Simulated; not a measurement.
Se:

```
Se
1.0
     4.36620    0.00000    0.00000
    -2.18310    3.78124    0.00000
     0.00000    0.00000    4.95360
Se
3
Direct
  0.77460 0.77460 0.00000
  0.00000 0.22540 0.66667
  0.22540 0.00000 0.33333
```

The cell isn't the ideal one: strain_z_fixed_volume = 0.

Base run:

```yaml
Program: an electronic-structure code
Functional: PBEsol
Potentials_or_basis: all-electron LAPW, scalar-relativistic
Cutoff: 299 eV (chosen from the basis error)
Basis_error_allowed: 0.002 eV/atom
k_mesh: 7 × 7 × 6
Occupations: fermi-dirac, width 0.05 eV
Spin: no spin polarisation
```

Its results: band gap on the k mesh 1.14 eV, indirect (least direct gap 1.45 eV); pressure 0.2 GPa; largest force 0.283 eV/Å.

**Question.** After a change of settings the same cell gave: band gap on the k mesh 1.10 eV, indirect (least direct gap 1.41 eV); pressure -1.3 GPa; largest force 0.212 eV/Å. Which change was it?
A. functional from PBEsol to r2SCAN
B. functional from PBEsol to PBE
C. functional from PBEsol to LDA

**Answer.** C.

LDA binds more tightly than PBEsol, so the same cell stands under less pressure.

Caveats: the mesh misses the band edges, which the band path finds closer together.

Wall times with 3 atoms in the input: PBEsol band structure, 36 s; LDA band structure, 38 s; PBE band structure, 41 s; r2SCAN band structure, 43 s. They ran on 2 threads of Arm Neoverse V1 or Arm Neoverse V2. The times give a sense of scale, and aren't a controlled comparison. The hosts were shared, so the times are rough. The program was a development build.
